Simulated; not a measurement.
The system is InP.

```xyz
4
Lattice="4.1681 0.0000 0.0000 -2.0841 3.6097 0.0000 0.0000 0.0000 6.8400" Properties=species:S:1:pos:R:3 pbc="T T T"
In    0.0000    2.4065    0.0013
In    2.0841    1.2032    3.4213
P     0.0000    2.4065    2.5637
P     2.0841    1.2032    5.9837
```

Measurements of this composition are mostly on another form, of space group No. 216.

Base run:

| Quantity | Value |
| --- | --- |
| Program | unnamed code |
| Functional | PBE |
| Potentials or basis | PseudoDojo standard (PBE files) |
| Cutoff | 952 eV |
| Density cutoff | 3810 eV |
| k mesh | 7 × 7 × 4 |
| Occupations | fermi-dirac, width 0.05 eV |
| Spin | no spin polarisation |

Its results: band gap on the k mesh 0.65 eV, direct; pressure 1.8 GPa.

The run is repeated on the same cell with these changes: functional from PBE to LDA; potentials or basis from PseudoDojo standard (PBE files) to built-in PAW; cutoff from 952 eV to 420 eV (not typed: the program's choice for these potentials). What comes out?

Band gap on the k mesh 0.42 eV, direct; pressure -2.6 GPa.

Caveats: spin-orbit coupling is left out, which moves the levels of the heavy elements; the PAW data sets come from PBE, with cores solved anew for the run's functional, which leaves a small shift of forces and pressure (some runs).

Wall time of the runs with 4 atoms in the input: LDA band structure, 20 s; PBE band structure, 38 s. They ran on 2 threads of Arm Neoverse V1. Launch command: `dft run input.yaml --threads 2 --pin off --max-ram 5120MiB --backend cpu --events-out ev --progress --plain --runs-dir out`. The times give a sense of scale, and aren't a controlled comparison. The hosts were shared, and the program was a development build.
